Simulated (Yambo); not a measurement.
Here is a Yambo 5.3.0 calculation.

The input optics4.in:

```
optics
chi
Chimod= "HARTREE"
% BndsRnXd
 1 | 30 |
%
NGsBlkXd= 2 Ry
% LongDrXd
 1 | 1 | 0 |
%
% QpntsRXd
 1 | 1 |
%
% EnRngeXd
 0 | 10 | eV
%
% DmRngeXd
 0.05 | 0.05 | eV
%
ETStpsXd= 150
```

File scf.in:

```
&CONTROL
  calculation = 'scf'
  prefix = 'pwscf'
  outdir = './tmp'
  pseudo_dir = './pseudo'
/
&SYSTEM
  ibrav = 0
  nat = 2
  ntyp = 2
  ecutwfc = 72
  nbnd = 10
  occupations = 'smearing'
  smearing = 'fd'
  degauss = 0.00367493
  force_symmorphic = .true.
/
&ELECTRONS
  conv_thr = 4d-10
  electron_maxstep = 120
  mixing_beta = 0.5
/
ATOMIC_SPECIES
Cs   132.9055 Cs.upf
H      1.0080 H.upf
CELL_PARAMETERS angstrom
   0.0000000000    3.1880000000    3.1880000000
   3.1880000000    0.0000000000    3.1880000000
   3.1880000000    3.1880000000    0.0000000000
ATOMIC_POSITIONS crystal
Cs     0.0000000000    0.0000000000    0.0000000000
H      0.5000000000    0.5000000000    0.5000000000
K_POINTS automatic
14 14 14 0 0 0
```

File nscf.in:

```
&CONTROL
  calculation = 'nscf'
  prefix = 'pwscf'
  outdir = './tmp'
  pseudo_dir = './pseudo'
/
&SYSTEM
  ibrav = 0
  nat = 2
  ntyp = 2
  ecutwfc = 72
  nbnd = 30
  occupations = 'fixed'
  force_symmorphic = .true.
/
&ELECTRONS
  conv_thr = 1d-08
  diago_full_acc = .true.
  diago_thr_init = 1d-06
/
ATOMIC_SPECIES
Cs   132.9055 Cs.upf
H      1.0080 H.upf
CELL_PARAMETERS angstrom
   0.0000000000    3.1880000000    3.1880000000
   3.1880000000    0.0000000000    3.1880000000
   3.1880000000    3.1880000000    0.0000000000
ATOMIC_POSITIONS crystal
Cs     0.0000000000    0.0000000000    0.0000000000
H      0.5000000000    0.5000000000    0.5000000000
K_POINTS automatic
14 14 14 0 0 0
```

Potentials or basis: PseudoDojo 0.4.1 SR PBEsol standard.

The run is started by

```bash
$ OMP_NUM_THREADS=1 pw.x -in scf.in > scf.out
$ OMP_NUM_THREADS=1 pw.x -in nscf.in > nscf.out
$ cd tmp/pwscf.save; p2y; mv SAVE ../..; cd ../..
$ OMP_NUM_THREADS=1 yambo
$ OMP_NUM_THREADS=1 yambo -F optics4.in -J optics4 -C optics4_out
```

**Question.** Predict the absorption peak.

**Answer.** 6.11 eV.

**Question.** Predict the electronic dielectric constant along the field.

**Answer.** 2.91.

**Question.** Predict the electronic dielectric constant along the field, independent particles.

**Answer.** 3.39.

Dielectric function (along the field direction of the input):
```
energy (eV)  real part  imaginary part
       0.27       2.92            0.02
       0.74       2.96            0.02
       1.28       3.06            0.02
       1.74       3.26            0.04
       2.28       4.04            0.50
       2.82       3.05            1.27
       3.29       3.60            1.66
       3.83       3.11            1.55
       4.36       2.64            0.83
       4.83       3.87            2.93
       5.37       1.98            1.81
       5.84       3.25            1.98
       6.38       1.03            2.73
       6.91       1.48            1.38
       7.38       1.41            1.65
       7.92       1.37            1.26
       8.46       1.21            0.80
       8.93       1.03            0.72
       9.46       1.38            0.68
      10.00       1.56            0.27
```

Caveat: these spectra lack excitons.

The Yambo run behind this (2 atoms in its input) took 13 s of wall time on one thread of Arm Neoverse V2. The host was shared with other jobs. The ground-state run before it isn't counted.
